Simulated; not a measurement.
**K₂NiPbN₆O₁₂: do the settings matter for the field gradients?**

Cell: a COD entry.

```cif
data_K2NiPbN6O12
_symmetry_space_group_name_H-M 'Fm-3'
_symmetry_Int_Tables_number 202
_cell_length_a 10.5775
_cell_length_b 10.5775
_cell_length_c 10.5775
_cell_angle_alpha 90.000
_cell_angle_beta 90.000
_cell_angle_gamma 90.000
loop_
_atom_site_label
_atom_site_type_symbol
_atom_site_symmetry_multiplicity
_atom_site_Wyckoff_symbol
_atom_site_fract_x
_atom_site_fract_y
_atom_site_fract_z
K K 8 c 0.2500 0.7500 0.2500
Ni Ni 4 a 0.0000 0.0000 0.0000
Pb Pb 4 b 0.5000 0.5000 0.5000
N N 24 e 0.5000 0.8034 0.5000
O O 48 h 0.5000 0.7421 0.6006
```

One atom of each set is listed; the run and its k-mesh use a cell of 22 atoms with edges of 7.48, 7.48, 7.48 Å.

Reference run. Method: Kohn–Sham DFT, PBE, plane waves and PAW, scalar-relativistic, collinear spin, 420 eV cutoff, Γ-centred 4×4×4 k-points, Fermi–Dirac smearing 0.02 eV. Start moments as typed (μB): 2 on each Ni, none on the rest.

Q: The input is changed as follows: `scf.occupations.width`: 0.02 → 0.15; `scf.convergence.dr2_threshold`: not typed → 1e-05. What happens to V_zz (10²¹ V/m²) and η?

A: 

```tsv
site	V_zz reference	η reference	V_zz changed	η changed
N	-8.95	0.21	-8.90	0.20
O	-18.57	0.64	-18.54	0.65
```

The largest change of V_zz is on N, from -8.95 to -8.90. In per cent, |V_zz| changes by -1 on N, 0 on O (all sites that start above 0.5). Sites without a gradient aren't listed. SCF iterations: 13 and 13. New warnings: force scf threshold loose, stress scf threshold loose. In the changed run the SCF threshold is loose, yet the gradients stay close to the reference.

On the reference run: The largest force is 0.6 eV/Å, so the atoms aren't at the calculated equilibrium and relaxing them would move these values. All moments are parallel here, as the start or the cell imposes; many such compounds order antiparallel, where fields and spin densities carried over to other atoms largely cancel. The magnetic order is the one that the run reached from its start moments, not necessarily the measured one.

Of two timed runs behind this (inputs of 22 atoms), the shorter took 48 s of wall time and the longer 50 s, on one thread of Intel Xeon Platinum 8488C (Sapphire Rapids). Launch command: `dft run input.yaml --threads 1 --pin off --max-ram 3072MiB --backend cpu --events-out ev --progress --plain --runs-dir out`. The hosts were shared, so the times are rough. The program was a development build.
